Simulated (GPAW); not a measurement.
# SnSe (Fm-3m) in GPAW: notebook, part 2 of 2

GPAW 26.7.0.

**4. One-shot levels of the hybrid HSE06, LDA**

File run.py:

```python
import numpy as np
from ase.dft.bandgap import bandgap
from ase.io import read, write
from ase.units import GPa
from gpaw import GPAW, PW
from gpaw.hybrids import NonSelfConsistentHybridXCCalculator
from gpaw.hybrids.energy import non_self_consistent_energy

atoms = read('SnSe.cif')

calc = GPAW(mode=PW(500),
            xc='LDA',
            kpts={'size': (5, 5, 5), 'gamma': True},
            occupations={'name': 'fermi-dirac', 'width': 0.05},
            nbands=21,
            convergence={'density': 1e-05, 'energy': 1e-05, 'bands': 17, 'eigenstates': 1e-07},
            maxiter=150,
            txt='gpaw.txt')
atoms.calc = calc
energy = atoms.get_potential_energy()
forces = atoms.get_forces()
stress = atoms.get_stress()
calc.write('gs.gpw')
write('result.traj', atoms)
print(f'Energy: {energy:.6f} eV')
print('Forces (eV/A):')
print(forces.round(4))
print('Stress (GPa):', (stress / GPa).round(3))
print('Fermi level:', round(calc.get_fermi_level(), 4), 'eV')
print(f'Gap: {bandgap(calc)[0]:.4f} eV, direct: {bandgap(calc, direct=True)[0]:.4f} eV')

for xc in ['HSE06', 'HSE03', 'PBE0']:
    e = non_self_consistent_energy(calc, xc).sum()
    print(f'{xc} energy on these orbitals: {e:.6f} eV')
    nsc = NonSelfConsistentHybridXCCalculator.from_dft_calculation(
        calc.dft, xc, log=f'levels-{xc}.txt')
    dft_skn, hyb_skn = nsc.calculate(calc.dft.ibzwfs, 0, 17)
    np.savetxt(f'levels-{xc}.dat', hyb_skn.reshape((-1, hyb_skn.shape[-1])), fmt='%.4f')
```

File SnSe.cif:

```cif
data_SnSe
_cell_length_a 4.25678282
_cell_length_b 4.25678282
_cell_length_c 4.25678282
_cell_angle_alpha 60.00000000
_cell_angle_beta 60.00000000
_cell_angle_gamma 60.00000000
_space_group_name_H-M_alt 'P1'
_space_group_name_Hall 'P 1'
_space_group_IT_number 1
loop_
_space_group_symop_operation_xyz
'x,y,z'
loop_
_atom_site_label
_atom_site_type_symbol
_atom_site_symmetry_multiplicity
_atom_site_Wyckoff_symbol
_atom_site_fract_x
_atom_site_fract_y
_atom_site_fract_z
_atom_site_occupancy
Sn1 Sn 1 a 0.0000000000 0.0000000000 0.0000000000 1
Se1 Se 1 a 0.5000000000 0.5000000000 0.5000000000 1
```

Potentials or basis: the program's PAW data sets (release 1.2.1) made for this functional, pw.

Started as:

```sh
OMP_NUM_THREADS=1 python run.py
```

gpaw.txt:

```text
__  _  _
 | _ |_)|_||  |
 |__||  | ||/\| - 26.7.0

Input parameters:
  mode=PW(ecut=500.0),
  convergence={'density': 1e-05, 'energy': 1e-05, 'bands': 17, 'eigenstates': 1e-07},
  kpts=MonkhorstPack(size=(5, 5, 5), gamma=True),
  maxiter=150,
  nbands=21,
  occupations=Occupations(name='fermi-dirac', width=0.05),
  xc=XC(name='LDA')

Diagonalizing LCAO Hamiltonian
Converting LCAO to pw mode

                   Se

       Sn

Atoms  # Å, Bohr magnetons
|   | symbol |        x |        y |        z |    initial magnetic moments |
|---|--------|----------|----------|----------|-----------------------------|
| 0 |     Sn | 0.000000 | 0.000000 | 0.000000 | ( 0.0000,  0.0000,  0.0000) |
| 1 |     Se | 4.256783 | 2.457655 | 1.737824 | ( 0.0000,  0.0000,  0.0000) |

Unit cell  # Å
| periodic |        x |        y |        z |  lengths |    angles |
|----------|----------|----------|----------|----------|-----------|
|      yes | 4.256783 | 0.000000 | 0.000000 | 4.256783 | 60.000000 |
|      yes | 2.128391 | 3.686482 | 0.000000 | 4.256783 | 60.000000 |
[... 205 lines left out ...]
  Xc:               -8.750731
  Entropy:          -0.000031
  Spinorbit:         0.000000
  ----------------------------
  Free energy:      -9.717004
  Extrapolated:     -9.716989

dipole moment: (-29.075024, -16.786473, -11.869829)  # |e|*Ang

Fermi level: 6.018
Eigenvalues  # (at kpt = [0.000, 0.000, 0.000])
| band index |      eig [eV] | occ [0-2] |
|------------|---------------|-----------|
|          0 |       -15.745 |     2.000 |
|        ... |               |           |
|          2 |       -15.738 |     2.000 |
|          3 |       -15.738 |     2.000 |
|          4 |       -15.738 |     2.000 |
|          5 |        -8.160 |     2.000 |
|          6 |         0.510 |     2.000 |
|          7 |         3.560 |     2.000 |
[... 8 lines left out ...]
|         16 |        13.887 |     0.000 |
|         17 |        13.957 |     0.000 |
|        ... |               |           |
|         20 |        26.567 |     0.000 |

Gap: 0.874 eV
Transition (v -> c):
  (s=0, k=4, n=9, [0.40, 0.20, 0.20]) -> (s=0, k=4, n=10, [0.40, 0.20, 0.20])
No difference between direct/indirect transitions

Forces  # eV/Ang
|        x |       y |        z |
|----------|---------|----------|
|  0.00000 | 0.00000 | -0.00000 |  # Sn   0
| -0.00000 | 0.00000 | -0.00000 |  # Se   1

Stress tensor  # eV/Ang^3
|         x |         y |         z |
|-----------|-----------|-----------|
|  0.025006 | -0.000000 | -0.000000 |
| -0.000000 |  0.025006 | -0.000000 |
| -0.000000 | -0.000000 |  0.025006 |

# Writing to gs.gpw (mode='')
```

stdout:

```text
Energy: -9.716989 eV
Forces (eV/A):
[[ 0.  0. -0.]
 [-0.  0. -0.]]
Stress (GPa): [ 4.006  4.006  4.006 -0.    -0.    -0.   ]
Fermi level: 6.0179 eV
Gap: 0.8742 eV, direct: 0.8742 eV
IBZ(<points: 10, symmetries: 48>)
Occupied bands: 11
DFT energy: -9.716988864280298 eV
minus DFT-XC energy: 8.750730673238012 eV
Core-core contribution:          -1589.570
Valence-core contribution:         -49.997
Valence-valence contribution:      -45.818
HSE06 energy on these orbitals: -267.677608 eV
IBZ(<points: 10, symmetries: 48>)
Occupied bands: 11
DFT energy: -9.716988864280298 eV
minus DFT-XC energy: 8.750730673238012 eV
Core-core contribution:          -1589.570
Valence-core contribution:         -49.997
Valence-valence contribution:      -46.099
HSE03 energy on these orbitals: -292.584169 eV
IBZ(<points: 10, symmetries: 48>)
Occupied bands: 11
DFT energy: -9.716988864280298 eV
minus DFT-XC energy: 8.750730673238012 eV
Core-core contribution:          -1589.570
Valence-core contribution:         -49.997
Valence-valence contribution:      -53.980
PBE0 energy on these orbitals: -243.238354 eV
```

What came out:

| Item | Value |
| --- | --- |
| Free energy | -9.7170 eV |
| Pressure | -4.0 GPa |
| Band gap of the one-shot hybrid | 1.32 eV |
| Direct band gap of the one-shot hybrid | 1.33 eV |

Levels at points of the mesh, in eV from the Fermi level:
```
           k point  band 6  band 7  band 8  band 9  band 10  band 11  band 12  band 13  band 14  band 15
(0.00, 0.00, 0.00)  -14.18   -5.51   -2.46   -2.46    -2.46     3.92     3.92     3.92     5.60     5.60
```

Band gaps from one-shot exact exchange on these states (eV): hse06 1.32, hse03 1.33, pbe0 1.77

Caveat: the k mesh is coarse; the cutoff is short for stress and forces, so pressures can be off by a GPa or more; this odd mesh misses L, where the gap lies, so gap, dielectric constants and Born charges aren't listed; energy and the plain gap are those of the semilocal run; the hybrids' values are one shot on its orbitals and mesh.

**5. Equation of state, r2SCAN+D4**

File run.py:

```python
from ase.calculators.mixing import SumCalculator
from ase.eos import EquationOfState
from ase.io import Trajectory, read
from ase.units import GPa
from dftd4.ase import DFTD4
from gpaw import GPAW, PW

atoms = read('SnSe.cif')

traj = Trajectory('eos.traj', 'w')
volumes, energies = [], []
for x in [0.94, 0.96, 0.98, 1.0, 1.02, 1.04, 1.06]:
    a = atoms.copy()
    a.set_cell(atoms.cell * x**(1 / 3), scale_atoms=True)
    calc = GPAW(mode=PW(600),
                xc='MGGA_X_R2SCAN+MGGA_C_R2SCAN',
                kpts={'size': (6, 6, 6), 'gamma': True},
                occupations={'name': 'fermi-dirac', 'width': 0.05},
                nbands=19,
                convergence={'density': 1e-05, 'energy': 1e-05},
                maxiter=150,
                txt=f'eos-{x:.2f}.txt')
    a.calc = SumCalculator([calc, DFTD4(method='r2scan')])
    energies.append(a.get_potential_energy())
    volumes.append(a.get_volume())
    p = -a.get_stress()[:3].mean() / GPa
    calc.write(f'eos-{x:.2f}.gpw')
    traj.write(a)
    print(f'{x:.2f} {volumes[-1]:10.4f} A^3 {energies[-1]:14.6f} eV {p:9.3f} GPa', flush=True)

v0, e0, B = EquationOfState(volumes, energies, eos='birchmurnaghan').fit()
print(f'V0 = {v0:.4f} A^3, E0 = {e0:.6f} eV, B0 = {B / GPa:.2f} GPa')
```

SnSe.cif is that of step 4.

Potentials or basis: GPAW PAW data sets (gpaw-data 1.2.1), pw.

Started as:

```sh
OMP_NUM_THREADS=1 python run.py
```

Results (log left out):

```yaml
Equilibrium_volume: "26.60 Å³/atom (rough: see the caveat)"
Bulk_modulus: 56 GPa (rough)
```

Energy against volume, from the lowest point:
```tsv
volume (Å³/atom)	energy (meV/atom)
25.635	7.11
26.180	1.41
26.725	0.00
27.271	2.28
27.816	7.79
28.362	15.34
28.907	23.34
```

Caveat: the fit is doubtful: noisy points or a state that changes with volume; the PAW data sets were made with another functional, which shifts forces and pressure a little.

**6. Overview**

```tsv
task	level	potentials or basis	spin	k mesh	cutoff (eV)	band path	band points	spin axis theta (degrees)	spin axis phi (degrees)	hybrids on these orbitals	pressure (GPa)
band structure	r2SCAN	GPAW PAW data sets (gpaw-data 1.2.1), pw	SOC, no magnetisation	6 × 6 × 6	600	GXWKGLUWLK,UX	100	0	0	-	-0.5
one-shot levels of the hybrid HSE06	LDA	the program's PAW data sets (release 1.2.1) made for this functional, pw	off	5 × 5 × 5	500	-	-	-	-	["HSE06", "HSE03", "PBE0"]	-4.0
equation of state	r2SCAN+D4	GPAW PAW data sets (gpaw-data 1.2.1), pw	off	6 × 6 × 6	600	-	-	-	-	-	-
```

Alike in all rows: cell as given; smearing fermi-dirac 0.05 eV.

Caveats: the PAW data sets were made with another functional, which shifts forces and pressure a little (some runs); spin-orbit coupling was added after a scalar SCF, so levels and gaps hold it while energy, forces, pressure and moments don't (some runs); this program's spin-orbit splittings come out too wide for heavy elements (some runs); the cutoff is short for stress and forces, so pressures can be off by a GPa or more (some runs); energy and the plain gap are those of the semilocal run (some runs); the hybrids' values are one shot on its orbitals and mesh (some runs); the fit is doubtful: noisy points or a state that changes with volume (some runs).

Absolute energies hang on the potentials; compare differences alone.
